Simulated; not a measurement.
CaF$_{2}$: the gap under strain

CaF$_{2}$, Pnma, a = 5.796 Å, b = 3.479 Å, c = 6.836 Å. This isn't the usual stable structure of the compound. The program: LDA, PAW, 420 eV, Γ-centred 4×8×4 mesh on 12 atoms, Gaussian smearing 0.02 eV; no spin polarisation. Series: uniaxial strain along c, with a, b and atoms relaxed; x is the strain in per cent. The gap is sought over the whole zone.

```
x (%) gap y (eV)
 -4.0           ?
 -2.0       8.034
  0.0       7.995
  2.0       7.960
  4.0       7.887
```

**Question.** Fit y = E0 + c1 x + c2 x² to the other rows, give the deformation potential for this strain, and predict the missing gap.

**Answer.** Least squares on the rows shown. y = 8.0013 − 0.019550 x − 0.0021250 x². The deformation potential is 100 c1 = -1.96 eV per unit strain. At x = -4.0 the fit asked for gives 8.046 eV. The run gave 8.035 eV, so the fit is 0.011 eV too high, 7.4 % of the span of the series, against an rms of 0.005 eV on the fitted rows. The row lies outside the fitted range. With a term in x³ added, a fit to the same known rows (none to spare) predicts 8.119 eV, further off still.

Semilocal functionals give gaps under the measured ones; changes of the gap mostly carry over better.

Cost: 5 runs of about 8 core-minutes in all, on Oxide Virtual Turin-like Processor (Zen 5) (shared hosts).